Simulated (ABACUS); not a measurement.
NbB2:

```
Nb B
1.0
     3.08600    0.00000    0.00000
    -1.54300    2.67255    0.00000
     0.00000    0.00000    3.30600
Nb B
1 2
Direct
  0.00000 0.00000 0.00000
  0.66667 0.33333 0.50000
  0.33333 0.66667 0.50000
```

A run of ABACUS 3.10.1 on this cell left the log below. Logs are shortened: lines on timing, memory, paths and dates and some standing lists are left out, and cuts for length are marked.

```text
ABACUS v3.10.1

               Atomic-orbital Based Ab-initio Computation at UStc

 ------------------------------------------------------------------------------------

 READING GENERAL INFORMATION
                           global_out_dir = OUT.NbB2/
                           global_in_card = INPUT
                               pseudo_dir = ./
                              orbital_dir = ./
                                    DSIZE = 4
                                    GSIZE = 1
[... 5 lines left out ...]

 READING ATOM TYPE 1
                               atom label = Nb
                      L=0, number of zeta = 3
                      L=1, number of zeta = 2
                      L=2, number of zeta = 2
                      L=3, number of zeta = 1
             number of atom for this type = 1

 READING ATOM TYPE 2
                               atom label = B
                      L=0, number of zeta = 2
                      L=1, number of zeta = 2
                      L=2, number of zeta = 1
             number of atom for this type = 2

                        TOTAL ATOM NUMBER = 3
DIRECT COORDINATES
    atom                   x                   y                   z     mag                  vx                  vy                  vz
taud_Nb1            0.0000000000        0.0000000000        0.0000000000  0.0000        0.0000000000        0.0000000000        0.0000000000
taud_B1            0.6666666667        0.3333333333        0.5000000000  0.0000        0.0000000000        0.0000000000        0.0000000000
taud_B2            0.3333333333        0.6666666667        0.5000000000  0.0000        0.0000000000        0.0000000000        0.0000000000

                          Volume (Bohr^3) = 184.002
                             Volume (A^3) = 27.2662

 Lattice vectors: (Cartesian coordinate: in unit of a_0)
               +3.086                  +0                  +0
               -1.543            +2.67255                  +0
                   +0                  +0              +3.306
 Reciprocal vectors: (Cartesian coordinate: in unit of 2 pi/a_0)
            +0.324044           +0.187087                  -0
                   -0           +0.374174                  -0
                   +0                  -0            +0.30248
[... 342 lines left out ...]
 E_xc           -31.2600891718       -425.3153327248
 E_Ewald        -114.6142281264      -1559.4065743914
 E_entropy(-TS) -0.0007233536        -0.0098417305
 E_descf        0.0000000000         0.0000000000
 E_exx          0.0000000000         0.0000000000
 E_Fermi        1.3857480209         18.8540690759
----------------------------------------------------------

 charge density convergence is achieved
 final etot is -1856.9457029 eV
 EFERMI = 18.854069076 eV

 STATE ENERGY(eV) AND OCCUPATIONS    NSPIN == 1
 1/70 kpoint (Cartesian) = 0.0000 0.0000 0.0000 (772 pws)
       1       -36.9374     0.00250000
       2       -13.1306     0.00250000
       3       -12.6536     0.00250000
       4       -12.6536     0.00250000
       5        4.51000     0.00250000
       6        14.5254     0.00250000
       7        14.5254     0.00250000
       8        14.5542     0.00250000
       9        15.6895     0.00250000
      10        20.1412    1.65302e-14
      11        20.1412    1.65302e-14
      12        22.0529    4.10178e-31
      13        22.0529    4.10178e-31
      14        23.2564    1.44416e-41
[... 66 lines left out ...]
       1       -36.8438     0.00750000
       2       -13.4259     0.00750000
       3       -12.9951     0.00750000
       4       -12.8320     0.00750000
       5        8.27033     0.00750000
       6        9.03325     0.00750000
       7        13.5952     0.00750000
       8        14.3833     0.00750000
       9        14.5936     0.00750000
      10        19.2066    6.49824e-06
      11        20.6224    3.27751e-18
      12        21.4883    9.86528e-26
      13        22.1129    3.70667e-31
      14        24.9940    3.50401e-56

[... levels at 64 further k points ...]

 correction force for each atom along direction 1 is -2.01228e-14
 correction force for each atom along direction 2 is -1.03736e-14
 correction force for each atom along direction 3 is 9.79309e-15
------------------------------------------------------------------------------------------
 TOTAL-FORCE (eV/Angstrom)
------------------------------------------------------------------------------------------
                       Nb1         0.0000000000         0.0000000000         0.0000000000
                        B1         0.0000000000         0.0000000000         0.0000000000
                        B2         0.0000000000         0.0000000000         0.0000000000
------------------------------------------------------------------------------------------

----------------------------------------------------------------
 TOTAL-STRESS (KBAR)
----------------------------------------------------------------
        78.5203851205        -0.0000000000         0.0000000000
         0.0000000000        78.5203851193        -0.0000000000
         0.0000000000         0.0000000000        61.8407482485
----------------------------------------------------------------
 TOTAL-PRESSURE: 72.960506 KBAR

 --------------------------------------------
 !FINAL_ETOT_IS -1856.9457029399470684 eV
 --------------------------------------------
```

Question: What input gives this log?

Answer: Single point with PBE, no spin polarisation. The files as run (others can give the same):

INPUT
```
INPUT_PARAMETERS
suffix              NbB2
calculation         scf
basis_type          lcao
pseudo_dir          ./
orbital_dir         ./
symmetry            1
dft_functional      pbe
ecutwfc             100
pseudo_rcut         10
nspin               1
nbands              14
ks_solver           genelpa
smearing_method     fd
smearing_sigma      0.00367493
scf_thr             1e-07
scf_nmax            100
mixing_type         broyden
mixing_beta         0.7
cal_force           1
cal_stress          1
out_mul             1
```

STRU
```
ATOMIC_SPECIES
Nb 92.9064 Nb.upf
B 10.8100 B.upf

NUMERICAL_ORBITAL
Nb_confined-atom_7au_3s2p2d1f.orb
B_confined-atom_7au_2s2p1d.orb

LATTICE_CONSTANT
1.8897261246

LATTICE_VECTORS
3.0860000000 0.0000000000 0.0000000000
-1.5430000000 2.6725543961 0.0000000000
0.0000000000 0.0000000000 3.3060000000

ATOMIC_POSITIONS
Direct

Nb
0.0
1
0.0000000000 0.0000000000 0.0000000000 1 1 1

B
0.0
2
0.6666666667 0.3333333333 0.5000000000 1 1 1
0.3333333333 0.6666666667 0.5000000000 1 1 1
```

KPT
```
K_POINTS
0
Gamma
10 10 8 0 0 0
```

Potentials or basis: PseudoDojo NC SR 0.4.1 PBE standard, DZP LCAO (the cutoffs set its grid).
Run with:
```sh
$ OMP_NUM_THREADS=1 mpirun -np 4 abacus > log
```

Caveat: the atomic orbitals were generated for these runs and aren't a published set; the basis of atomic orbitals isn't converged, which shifts pressures, moduli and gaps.

Run time: the PBE single point behind this (3 atoms in its input) took 9.6 s on 4 MPI ranks of Intel Xeon at 2.6 GHz (Ice Lake). The host was shared with other jobs, which can slow a run.
